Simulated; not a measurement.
# TlFe2S2 (I4/mmm): reference runs

Reference runs on TlFe2S2: the cell as given.

Everything below comes from runs of the program. Logs are shortened: lines on timing, memory, paths and dates and some standing lists are left out, and cuts for length are marked.

## (1) The crystal as given

Symmetry: I4/mmm, No. 139, tetragonal system. The conventional cell has a = 3.626 Å, b = 3.626 Å, c = 14.529 Å, α = 90.00°, β = 90.00°, γ = 90.00°. Tl (site symmetry 4/mmm) has 8 S at 3.34 Å and 4 Tl at 3.63 Å as nearest neighbours. Fe (site symmetry -4m2) has 4 S at 2.35 Å and 4 Fe at 2.56 Å as nearest neighbours. S (site symmetry 4mm) has 4 Fe at 2.35 Å as nearest neighbours.

The cell comes from a database or a generator and needn't be the stable form of this composition.

## (2) Single point, PBE, collinear spin, ferromagnetic start

The input, input.yaml:

```yaml
crystal:
  lattice:
    - [-1.813012, 1.813012, 7.264464]
    - [1.813012, -1.813012, 7.264464]
    - [1.813012, 1.813012, -7.264464]
  atoms:
    - { symbol: Tl, position: [0.0, 0.0, 0.0] }
    - { symbol: Fe, position: [0.25, 0.75, 0.5], spin: 3.0 }
    - { symbol: Fe, position: [0.75, 0.25, 0.5], spin: 3.0 }
    - { symbol: S, position: [0.352717, 0.352717, 0.0] }
    - { symbol: S, position: [0.647283, 0.647283, 0.0] }
hamiltonian:
  xc: pbe
  pseudopotentials: { kind: paw }
magnetization:
  spin_polarized: true
kpoints:
  mp_grid: { grid: [10, 10, 10] }
scf:
  occupations: { method: fermi_dirac, width: 0.05 }
output:
  forces: true
  stress: true
  eigenvalues: true
```

Potentials or basis: built-in PAW.

Started as:

```console
$ dft run input.yaml --threads 2 --pin off --max-ram 5120MiB --backend cpu --events-out ev --progress --plain --runs-dir out
```

Log:

```text
Warning: RAYON_NUM_THREADS=2 ignored (pool sized by the plan → 2); use --threads N
basis.fft_grid_basis auto: the FFT boxes are laid along the combinations [[1, 0, 1], [0, 1, 1], [0, 0, 1]] of the cell's own vectors, 3.626, 3.626 and 7.704 Å long. The dense box has 25×25×54 points. Along the cell's own vectors, as sized, it would have 54×54×54, 4.67 times as many. Of the 16 symmetry operations that the crystal satisfies within crystal.symmetry.tolerance (time reversal apart; of a slab, those that keep its plane) the dense box along the cell's own vectors carries 16, and the one as laid loses 12 of those. basis.fft_grid_basis: typed keeps the cell's own vectors: state it where this run's energies or levels are differenced outside the engine with another run's, or held beside a run that keeps those vectors.
Engine: dft, aarch64-unknown-linux-gnu
Pseudopotentials: kind: paw
Pseudopotential: Tl, paw, valence charge 13, recommended cutoff 420 eV (normal), Tl.paw
Pseudopotential: Fe, paw, valence charge 16, recommended cutoff 420 eV (normal), Fe.paw
Pseudopotential: S, paw, valence charge 6, recommended cutoff 420 eV (normal), S.paw
Functional definition: PBE
  parameter kappa = 0.804
  parameter beta = 0.06672455060314922
  exchange = pbe_x(kappa = kappa, mu = beta*pi^2/3)
  correlation = pbe_c(beta = beta)
Crystal: 5 atoms, lattice volume = 95.514 Å³
Basis set: ecut = 420 eV, 1877 PW (Γ), FFT grids on a1+a3, a2+a3, a3, exchange–correlation on 50×50×108 points (8 copies of the dense FFT grid, shifted against one another)
Bands: 38, of which v1, the nominal top of the filled ones, is band 29 counted from 1 (28 counted from 0)
Symmetry: 16 space group operations
Space group: I4/mmm (ITA 139), of the structure as read, at distance tolerance 4.6e-5 Å
Magnetic group: BNS 139.531 (UNI 1191), of the structure as read, at distance tolerance 4.6e-5 Å
k-points: 102 of 1000
Non-local potential: Tl, projectors of the file, l = 0: 2, l = 1: 2, l = 2: 2, l = 3: 1
Non-local potential: Fe, projectors of the file, l = 0: 3, l = 1: 2, l = 2: 3, l = 3: 1
Non-local potential: S, projectors of the file, l = 0: 2, l = 1: 2, l = 2: 2
PAW form: soft (Blöchl's): semilocal exchange-correlation on the pseudo side does not see the compensation charge
PAW one-centre angular grid: Tl, 590 points (default); XC on 64 Gauss nodes
PAW one-centre angular grid: Fe, 590 points (default); XC on 64 Gauss nodes
PAW one-centre angular grid: S, 110 points (default); XC on 64 Gauss nodes
Initial density: superposition of atomic densities (chi_scale 0.1, normalization cell, long waves kept (reshape's long-wave potential 0.36 eV rms))
Starting moments: Σ|m| = 6 μB on 2 of 5 sites
Initial wavefunctions: pseudopotential atomic-orbital guess
Functional: x = pbe(κ = 0.804, μ = 0.2195149727645171), c = pbe(β = 0.06672455060314922)
iter 1 solved again at ethr=1.93e-3 eV; its pass at ethr=3.10e-3 eV (dr2=1.10e0 eV) is discarded
SCF iter   1: F=—  HF=-22209.248296 eV  |F-HF|=—  |Δ(HF+E_count)|=         —  Δρ=2.42e-2 (↑1.53e-2 ↓2.42e-2)  dr2=1.11e0  dr2_m=1.46e-1  M=5.932 μB ∫|m|=6.021 μB  β_m=0.30  ethr=1.93e-3  ⟨swp⟩=1.0  Hψ=39556  notcnv=0
Mixer restart at iter 1: flushing history
preconditioner: auto → Kerker (q_TF=auto, 2.503 Å⁻¹)  [metal: Δε(μ)=0.000 eV  Ē_g=9.843 eV  σ=0.050 eV  W_gap=0.00  n_scr=24 (ndim 8)  ℏωp=24.3 eV  f_vac=0.000  D(μ)=2.82/eV (n_scr^D=20)]
spin=Collinear: Kerker preconditioning applied to the charge; magnetization (m = ρ↑ − ρ↓) channel mixes plain (no charge-response kernel on spin).
SCF iter   2: F=—  HF=-22209.643198 eV  |F-HF|=—  |Δ(HF+E_count)|=   3.95e-1  Δρ=1.62e-2 (↑1.23e-2 ↓1.62e-2)  dr2=6.02e-1  dr2_m=6.54e-2  M=5.872 μB ∫|m|=5.966 μB  β_m=0.62  ethr=1.93e-3  ⟨swp⟩=1.9  Hψ=8898  notcnv=0
SCF iter   3: F=—  HF=-22210.768451 eV  |F-HF|=—  |Δ(HF+E_count)|=    1.13e0  Δρ=8.49e-3 (↑8.49e-3 ↓6.69e-3)  dr2=1.40e-1  dr2_m=2.24e-2  M=5.686 μB ∫|m|=5.811 μB  β_m=0.64  ethr=1.06e-3  ⟨swp⟩=3.1  Hψ=16831  notcnv=0  defer=14
SCF iter   4: F=—  HF=-22210.758623 eV  |F-HF|=—  |Δ(HF+E_count)|=   9.83e-3  Δρ=7.35e-3 (↑3.19e-3 ↓7.35e-3)  dr2=2.08e-1  dr2_m=5.05e-3  M=5.659 μB ∫|m|=5.785 μB  β_m=0.71  ethr=2.45e-4  ⟨swp⟩=2.1  Hψ=14294  notcnv=0  defer=495
SCF iter   5: F=—  HF=-22210.746901 eV  |F-HF|=—  |Δ(HF+E_count)|=   1.17e-2  Δρ=4.51e-3 (↑1.50e-3 ↓4.51e-3)  dr2=2.36e-2  dr2_m=3.55e-3  M=5.675 μB ∫|m|=5.809 μB  β_m=0.86  ethr=2.45e-4  ⟨swp⟩=2.9  Hψ=12533  notcnv=0  defer=495
SCF iter   6: F=—  HF=-22210.756817 eV  |F-HF|=—  |Δ(HF+E_count)|=   9.92e-3  Δρ=1.13e-3 (↑5.15e-4 ↓1.13e-3)  dr2=2.48e-3  dr2_m=2.75e-4  M=5.683 μB ∫|m|=5.819 μB  β_m=0.93  ethr=4.14e-5  ⟨swp⟩=2.0  Hψ=12267  notcnv=0  defer=503
SCF iter   7: F=—  HF=-22210.757774 eV  |F-HF|=—  |Δ(HF+E_count)|=   9.57e-4  Δρ=3.41e-4 (↑3.41e-4 ↓2.75e-4)  dr2=1.47e-4  dr2_m=6.54e-5  M=5.696 μB ∫|m|=5.834 μB  β_m=0.96  ethr=4.34e-6  ⟨swp⟩=2.0  Hψ=10079  notcnv=0  defer=503
SCF iter   8: F=—  HF=-22210.757808 eV  |F-HF|=—  |Δ(HF+E_count)|=   3.41e-5  Δρ=1.59e-4 (↑1.59e-4 ↓4.95e-5)  dr2=4.10e-5  dr2_m=4.78e-6  M=5.698 μB ∫|m|=5.836 μB  β_m=0.98  ethr=2.58e-7  ⟨swp⟩=2.0  Hψ=10293  notcnv=0  defer=503
SCF iter   9: F=—  HF=-22210.757803 eV  |F-HF|=—  |Δ(HF+E_count)|=   4.81e-6  Δρ=2.30e-5 (↑2.19e-5 ↓2.30e-5)  dr2=2.04e-6  dr2_m=6.38e-9  M=5.699 μB ∫|m|=5.837 μB  β_m=0.99  ethr=7.20e-8  ⟨swp⟩=2.0  Hψ=10358  notcnv=0  defer=503
SCF iter  10: F=—  HF=-22210.757804 eV  |F-HF|=—  |Δ(HF+E_count)|=   7.55e-8  Δρ=1.02e-5 (↑1.02e-5 ↓8.46e-6)  dr2=1.93e-7  dr2_m=5.22e-8  M=5.699 μB ∫|m|=5.837 μB  β_m=1.00  ethr=3.57e-9  ⟨swp⟩=2.4  Hψ=11235  notcnv=0  defer=503
SCF iter  11: F=—  HF=-22210.757804 eV  |F-HF|=—  |Δ(HF+E_count)|=   6.11e-9  Δρ=4.62e-6 (↑1.77e-6 ↓4.62e-6)  dr2=5.72e-8  dr2_m=5.47e-9  M=5.699 μB ∫|m|=5.837 μB  β_m=1.00  ethr=3.39e-10  ⟨swp⟩=2.0  Hψ=11420  notcnv=0  defer=503
SCF iter  12: F=-22210.757803 eV  HF=-22210.757804 eV  |F-HF|=3.63e-8  |Δ(HF+E_count)|=   1.30e-8  Δρ=3.66e-6 (↑1.30e-6 ↓3.66e-6)  dr2=4.07e-8  dr2_m=1.47e-9  M=5.699 μB ∫|m|=5.837 μB  ethr=1.00e-10  ⟨swp⟩=7.0  Hψ=26926  notcnv=0
SCF 1 converged in 12 iterations: F = -22210.757803 eV  dr2 = 4.07e-8
SCF converged after 12 iterations
Magnetization: 5.6989 μB (31.3494 up, 25.6506 down)
Absolute magnetization: 5.8375 μB (∫|ρ↑−ρ↓|, with the PAW one-centre terms)
Spin contamination: 0.1130 ħ² per cell (⟨S²⟩ above its minimum at these occupations)
Per-site moments (μB) at R_I (Å): [(0.05526603070531318, 1.3775921171991798), (2.605516265275727, 0.96864402481662), (2.605516265275727, 0.96864402481662), (0.05674263739649539, 0.9686440248166203), (0.056742637396495495, 0.96864402481662)]
Free energy (F): -22210.757803 eV
Harris-Foulkes:  -22210.757804 eV  (|F-HF|=3.63e-8)
Internal energy: -22210.735106 eV  (E = F + TS)
E sigma→0 (E₀):  -22210.746455 eV
Entropy (-TS):   -0.022697 eV (-4.539 meV/atom)
Fermi energy:    10.356184 eV
--- Per-component energies (eV) ---
  E_band       = -651.829312
  E_kinetic    = 1243.119465
  E_local      = -8865.304851  (includes V_loc(G=0)·N_el)
  E_nonlocal   = 820.868133
  E_hartree    = 3825.750875
  E_xc         = -658.994650
  E_vxc        = -618.083983  (∫ρ·V_xc dr)
  E_paw        = -14100.077671  (= ΣΔE_a)
  E_vpaw       = -883.953254  (= ΣTr[D̂ρ^β])
  E_aug_tail   = 0.001708  (compensation charges beyond the density's cutoff)
  E_ewald      = -4476.098116
  E_smearing   = -0.022697  (= −TS)
  E_closure    = 0.000000  (closes the sum)
  Σ components = -22210.757803   (vs F -22210.757803, Δ=0.00e0)
--- Forces (eV/Å), atoms counted from 1 ---
  atom   1  Tl     0.00000000     0.00000000     0.00000000
  atom   2  Fe     0.00000000     0.00000000     0.00000000
  atom   3  Fe     0.00000000    -0.00000000     0.00000000
  atom   4  S      0.00000000     0.00000000    -0.04953138
  atom   5  S      0.00000000    -0.00000000     0.04953138
  max |Σ_I F_I| component: 2.08e-17 eV/Å
--- Stress (GPa, compression-positive) ---
       -0.170330      -0.000000       0.000000
       -0.000000      -0.170330       0.000000
        0.000000      -0.000000      -0.143944
  P = ⅓ Tr σ = -0.1615 GPa (-1.615 kbar)
--- Band table (eV; the first three rows and the last of 204) ---
  k-point 0 ↑: bands = ["-78.1883", "-78.1479", "-44.3348", "-44.3348", "-44.2242", "-44.1851", "-44.1692", "-44.1692", "-4.1111", "-3.2875", "-1.4378", "-1.2499", "-1.0934", "-1.0934", "-1.0532", "2.4085", "4.5696", "5.4171", "5.4171", "5.6378", "6.4994", "6.7805", "6.7805", "8.2921", "8.4242", "8.8143", "9.1466", "9.1466", "9.1657", "9.9345", "10.5774", "10.5774", "12.6212", "14.1062", "15.6684", "16.0016", "16.2331", "16.2331"]
  k-point 1 ↑: bands = ["-78.1864", "-78.1498", "-44.3370", "-44.3176", "-44.2223", "-44.1873", "-44.1870", "-44.1676", "-3.9981", "-3.2523", "-1.3959", "-1.2258", "-1.1060", "-1.0869", "-1.0751", "2.6033", "4.6791", "5.0090", "5.4678", "5.9549", "6.4810", "6.6099", "6.6274", "8.2288", "8.2670", "8.5711", "8.6995", "8.9620", "9.5342", "9.9592", "10.2334", "10.8095", "13.1184", "13.9338", "15.2796", "15.6900", "15.9753", "16.3133"]
  k-point 2 ↑: bands = ["-78.1812", "-78.1548", "-44.3426", "-44.2724", "-44.2345", "-44.2172", "-44.1917", "-44.1636", "-3.6967", "-3.1528", "-1.2812", "-1.1744", "-1.1394", "-1.1279", "-1.0849", "3.1472", "4.5908", "4.9954", "5.5822", "5.7850", "6.2557", "6.3527", "6.8815", "7.8409", "7.8859", "8.1621", "8.4368", "8.5556", "9.5442", "9.8111", "10.0143", "10.8896", "13.5307", "13.6667", "14.0763", "15.5331", "15.6281", "16.4045"]
  k-point 101 ↓: bands = ["-75.1436", "-75.0990", "-41.3439", "-41.3439", "-41.3097", "-41.2646", "-41.1549", "-41.1549", "-3.8887", "-3.2963", "-1.4132", "-1.2359", "-1.0772", "-1.0772", "-1.0373", "2.9549", "4.5812", "6.5425", "6.5425", "7.0135", "7.1711", "7.1711", "8.3125", "9.9993", "10.4389", "10.4493", "11.5291", "11.5345", "11.5345", "12.0182", "12.3581", "12.4522", "12.4522", "15.4642", "15.4642", "15.9076", "16.1981", "16.7118"]
```

Wall time 31 s (2 threads of Arm Neoverse V1, shared host); peak memory 0.76 GiB.

Results:

- Free energy: -22210.7578 eV
- Pressure: -0.2 GPa
- Largest force: 0.050 eV/Å
- Band gap on the k mesh: none (metal or under the smearing width)
- Net moment: 5.70 μB per cell
- Absolute moment: 5.84 μB per cell
- Site moments: Tl +0.06; Fe +2.61; S +0.06 μB

Forces in eV/Å, atoms in the order of the input:
```
Tl   0.000  0.000  0.000
Fe   0.000  0.000  0.000
Fe   0.000  0.000  0.000
S    0.000  0.000 -0.050
S    0.000  0.000  0.050
```

Levels at points of the mesh, in eV from the Fermi level:
Spin up:
```tsv
k point	band 28	band 29	band 30	band 31	band 32	band 33	band 34	band 35
(0.00, 0.00, 0.00)	-1.21	-1.19	-0.42	0.22	0.22	2.26	3.75	5.31
(0.00, 0.00, -0.50)	-2.12	-1.84	-1.84	-0.73	-0.31	1.12	1.31	2.42
(0.00, -0.50, 0.00)	-2.29	-1.08	-0.21	0.07	0.07	1.02	3.44	4.73
(-0.50, -0.50, -0.50)	-1.28	-0.57	-0.42	0.46	0.46	1.05	4.51	4.88
```
Spin down:
```
              k point  band 22  band 23  band 24  band 25  band 26  band 27  band 28  band 29  band 30  band 31
   (0.00, 0.00, 0.00)    -3.08    -2.04    -0.28    -0.02     0.08     1.24     1.24     1.66     1.81     1.81
  (0.00, 0.00, -0.50)    -3.63    -1.54    -1.46    -1.32    -0.99     0.28     0.64     0.71     0.98     0.98
  (0.00, -0.50, 0.00)    -3.38    -0.69    -0.54    -0.54    -0.35     0.17     0.20     0.90     1.54     1.77
(-0.50, -0.50, -0.50)    -3.19    -2.04    -0.36     0.08     0.09     1.17     1.18     1.18     1.66     2.00
```

Caveat: only a ferromagnetic start was run, and an antiferromagnetic order may lie lower in energy. With open d or f shells a metallic result of PBE can be an artefact of self-interaction; +U or a hybrid may open a gap.
